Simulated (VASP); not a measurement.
# TiBrO (mix) (Pmmn) in VASP: single point with PBEsol+D3(BJ)

Aim: the single point of TiBrO (mix) with PBEsol+D3(BJ).

All numbers are computed with VASP 6.6.1; they aren't measurements. Logs are shortened: lines on timing, memory, paths and dates and some standing lists are left out, and cuts for length are marked.

## Step 1: The structure

It takes space group Pmmn (No. 59, orthorhombic). Conventional cell: a = 3.487 Å, b = 3.787 Å, c = 8.529 Å, α = 90.00°, β = 90.00°, γ = 90.00°. Ti (site symmetry mm2) has 4 O at 1.95 to 2.24 Å as nearest neighbours. Br (site symmetry mm2) is surrounded by 2 Ti at 2.54 Å. O (site symmetry mm2) has 4 Ti at 1.95 to 2.24 Å as nearest neighbours.

## Step 2: Single point, PBEsol+D3(BJ)

File INCAR:

```
SYSTEM = TiBrO
ALGO     = Fast           ! electronic algorithm
EDIFF    = 1E-6           ! SCF threshold, eV
ENCUT    = 520            ! plane-wave cutoff, eV
GGA      = PS             ! functional
ISIF     = 2              ! what is computed and relaxed
ISMEAR   = 0              ! smearing method
IVDW     = 12             ! dispersion correction
LASPH    = .True.         ! aspherical terms in the spheres
LCHARG   = .True.         ! write CHGCAR
LELF     = .True.         ! ELF
LREAL    = .False.        ! projectors in reciprocal space
LVHAR    = .True.       
LWAVE    = .False.        ! write WAVECAR
NBANDS   = 34             ! bands
NELM     = 100            ! most SCF steps
PREC     = Accurate       ! precision mode
SIGMA    = 0.1            ! smearing width, eV
```

File KPOINTS:

```
k-points
0
Gamma
  6 6 2
  0 0 0
```

File POSCAR:

```
TiBrO
1.0
    3.4870000000      0.0000000000      0.0000000000
    0.0000000000      3.7870000000      0.0000000000
    0.0000000000      0.0000000000      8.5290000000
Ti Br O
2 2 2
Direct
    0.0000000000      0.5000000000      0.1108000000
    0.5000000000      0.0000000000      0.8892000000
    0.5000000000      0.5000000000      0.3280000000
    0.0000000000      0.0000000000      0.6720000000
    0.5000000000      0.5000000000      0.9450000000
    0.0000000000      0.0000000000      0.0550000000
```

Potentials or basis: VASP PAW PBE potentials, release 64 (Ti_sv, Br, O).

Launch:

```bash
> cat potpaw_PBE.64/Ti_sv/POTCAR potpaw_PBE.64/Br/POTCAR potpaw_PBE.64/O/POTCAR > POTCAR
> mpirun -np 1 vasp_std > vasp.out
```

OUTCAR:

```text
SYSTEM = TiBrO
   EDIFF = 1E-6
   ENCUT = 520
   GGA = PS
   ISIF = 2
   ISMEAR = 0
   IVDW = 12
   LASPH = .True.
   LREAL = .False.
   NELM = 100
   PREC = Accurate
 IVDW          = 12

 ion  position               nearest neighbor table
   1  0.000  0.500  0.111-   6 1.95   6 1.95   5 2.24   5 2.24   3 2.54   3 2.54
   2  0.500  0.000  0.889-   5 1.95   5 1.95   6 2.24   6 2.24   4 2.54   4 2.54
   3  0.500  0.500  0.328-   1 2.54   1 2.54
   4  0.000  0.000  0.672-   2 2.54   2 2.54
   5  0.500  0.500  0.945-   2 1.95   2 1.95   1 2.24   1 2.24
   6  0.000  0.000  0.055-   1 1.95   1 1.95   2 2.24   2 2.24

  LATTYP: Found a simple orthorhombic cell.
 ALAT       =     3.4870000000
 B/A-ratio  =     1.0860338400
 C/A-ratio  =     2.4459420705

  Lattice vectors:

 A1 = (   3.4870000000,   0.0000000000,   0.0000000000)
 A2 = (   0.0000000000,   3.7870000000,   0.0000000000)
 A3 = (   0.0000000000,   0.0000000000,   8.5290000000)

Analysis of symmetry for initial positions (statically):
=====================================================================
 Subroutine PRICEL returns:
 Original cell was already a primitive cell.

 Routine SETGRP: Setting up the symmetry group for a
 simple orthorhombic supercell.

 Subroutine GETGRP returns: Found  8 space group operations
 (whereof  4 operations were pure point group operations)
 out of a pool of  8 trial point group operations.

The static configuration has the point symmetry C_2v.
 The point group associated with its full space group is D_2h.

Analysis of symmetry for dynamics (positions and initial velocities):
=====================================================================
 Subroutine PRICEL returns:
 Original cell was already a primitive cell.

 Routine SETGRP: Setting up the symmetry group for a
 simple orthorhombic supercell.

 Subroutine GETGRP returns: Found  8 space group operations
 (whereof  4 operations were pure point group operations)
 out of a pool of  8 trial point group operations.

The dynamic configuration has the point symmetry C_2v.
 The point group associated with its full space group is D_2h.

 Subroutine INISYM returns: Found  8 space group operations
 (whereof  4 operations are pure point group operations),
 and found     1 'primitive' translations

----------------------------------------------------------------------------------------

                                     Primitive cell

  volume of cell :     112.6277
[... 102 lines left out ...]
   NFREE  =      0    steps in history (QN), initial steepest desc. (CG)
   ISIF   =      2    stress and relaxation
   ISYM   =      2    0-nonsym 1-usesym 2-fastsym
   POTIM  = 0.5000    time-step for ionic-motion
   TEBEG  =    0.0;   TEEND  =   0.0 temperature during run
   PSTRESS=    0.0 pullay stress
   NELECT =      50.0000    total number of electrons
   NUPDOWN=      -1.0000    fix difference up-down
   EMIN   =  10.00;   EMAX   =-10.00  energy-range for DOS
   EFERMI =   0.00;   METHOD = LEGACY
   ISMEAR =     0;   SIGMA  =   0.10  broadening in eV -4-tet -1-fermi 0-gaus
   EFERMI_NEDOS =   21; number of points for ismear=-14 and -15
   IALGO  =     68    algorithm
   IMIX   =      4    mixing-type and parameters
     AMIX     =   0.40;   BMIX     =  1.00
     AMIX_MAG =   1.60;   BMIX_MAG =  1.00
  volume/ion in A,a.u.               =      18.77       126.67
  Fermi-wavevector in a.u.,A,eV,Ry     =   1.248868  2.360017 21.220600  1.559670
  Thomas-Fermi vector in A             =   2.382934
   LORBIT       =      0    0 simple, 1 ext, 2 COOP (PROOUT), +10 PAW based schemes
   GGA     = PS    functional components
   LHFCALC =     F    Hartree Fock is set to
   AEXX    =    0.0000 exact exchange contribution
   IVDW    =    12    specifies the selected vdW correction
   LEPSILON=     F    determine dielectric tensor
   LRPA    =     F    only Hartree local field effects (RPA)
 non-spin polarized calculation
 RMM-DIIS sequential band-by-band and
 Gauss-broadening in eV      SIGMA  =   0.10
  energy-cutoff  :      520.00
  volume of cell :      112.63
 maximum number of plane-waves:      3072
 NGX is ok and might be reduce to    28
   NGX = 13   NGY = 15   NGZ = 31

 number of electron      49.9999973 magnetization

 Free energy of the ion-electron system (eV)
  ---------------------------------------------------
  ext. energy  EPLUGINS =         0.00000000
  ---------------------------------------------------
  free energy    TOTEN  =       -43.42132373 eV

  energy without entropy =      -43.38877139  energy(sigma->0) =      -43.40504756

 E-fermi :   4.9519     XC(G=0):  -9.7290

 val. band max:        4.9384475058   @ k =   0.1667   0.1667   0.0000
 cond. band min:       4.9995134007   @ k =   0.3333   0.1667   0.5000
 fundamental gap:      0.0610658949
 Fermi energy:         4.9519227646

 k-point     1 :       0.0000    0.0000    0.0000
  band No.  band energies     occupation
      1     -53.3468      2.00000
      2     -53.3146      2.00000
      3     -29.9173      2.00000
      4     -29.8149      2.00000
      5     -29.7091      2.00000
      6     -29.6263      2.00000
[... 877 lines left out ...]
     33       7.6603      0.00000
     34       7.6603      0.00000

 [... further k-points ...]

------------------------ aborting loop because EDIFF is reached ----------------------------------------

 Edisp (eV)   -1.41723

 E8    (eV) :    -0.9084

  FORCE on cell =-STRESS in cart. coord.  units (eV):
  Direction    XX          YY          ZZ          XY          YZ          ZX
  --------------------------------------------------------------------------------------
  -------------------------------------------------------------------------------------
  Total      -6.23931    -2.62214    -3.40251     0.00000     0.00000     0.00000
  in kB     -88.75678   -37.30110   -48.40217     0.00000     0.00000     0.00000
  external pressure =      -58.15 kB  Pullay stress =        0.00 kB

 VOLUME and BASIS-vectors are now :
 -----------------------------------------------------------------------------
  energy-cutoff  :      520.00
  volume of cell :      112.63
      direct lattice vectors                 reciprocal lattice vectors
     3.487000000  0.000000000  0.000000000     0.286779467  0.000000000  0.000000000
     0.000000000  3.787000000  0.000000000     0.000000000  0.264061262  0.000000000
     0.000000000  0.000000000  8.529000000     0.000000000  0.000000000  0.117247040

 POSITION                                       TOTAL-FORCE (eV/Angst)
 -----------------------------------------------------------------------------------
      0.00000      1.89350      0.94501         0.000000      0.000000     -0.681732
      1.74350      0.00000      7.58399         0.000000      0.000000      0.681732
      1.74350      1.89350      2.79751         0.000000      0.000000     -0.177472
      0.00000      0.00000      5.73149         0.000000      0.000000      0.177472
      1.74350      1.89350      8.05991         0.000000      0.000000      0.028248
      0.00000      0.00000      0.46909         0.000000      0.000000     -0.028248
 -----------------------------------------------------------------------------------
    total drift:                                0.000000     -0.000000      0.000000

  FREE ENERGIE OF THE ION-ELECTRON SYSTEM (eV)
  ---------------------------------------------------
  free  energy   TOTEN  =       -44.8385556362 eV

  energy  without entropy=      -44.8060032968  energy(sigma->0) =      -44.82227947
```

Run time: 4.7 min. Hardware: 1 thread of Intel Xeon Platinum 8488C (Sapphire Rapids), shared host; peak memory 0.29 GiB.

What came out:

| Quantity | Value |
| --- | --- |
| Free energy | -44.8386 eV |
| Pressure | -5.8 GPa |
| Largest force | 0.682 eV/Å |
| Band gap on the k mesh | none (metal or under the smearing width) |
| Dispersion energy per atom | -0.236 eV |

Forces in eV/Å, atoms in the order of the input:
```
Ti   0.000  0.000 -0.682
Ti   0.000  0.000  0.682
Br   0.000  0.000 -0.177
Br   0.000  0.000  0.177
O    0.000  0.000  0.028
O    0.000  0.000 -0.028
```

Stress tensor (GPa, compression positive):
```
-8.88  0.00  0.00
 0.00 -3.73  0.00
 0.00  0.00 -4.84
```

Caveat: the k mesh is coarse (spacing up to 0.37 Å⁻¹), so the values aren't converged; the PAW data sets were made with another functional, which shifts forces and pressure a little; semilocal functionals often make such compounds metallic where correlation or magnetic order opens a gap, which also shifts bond lengths.
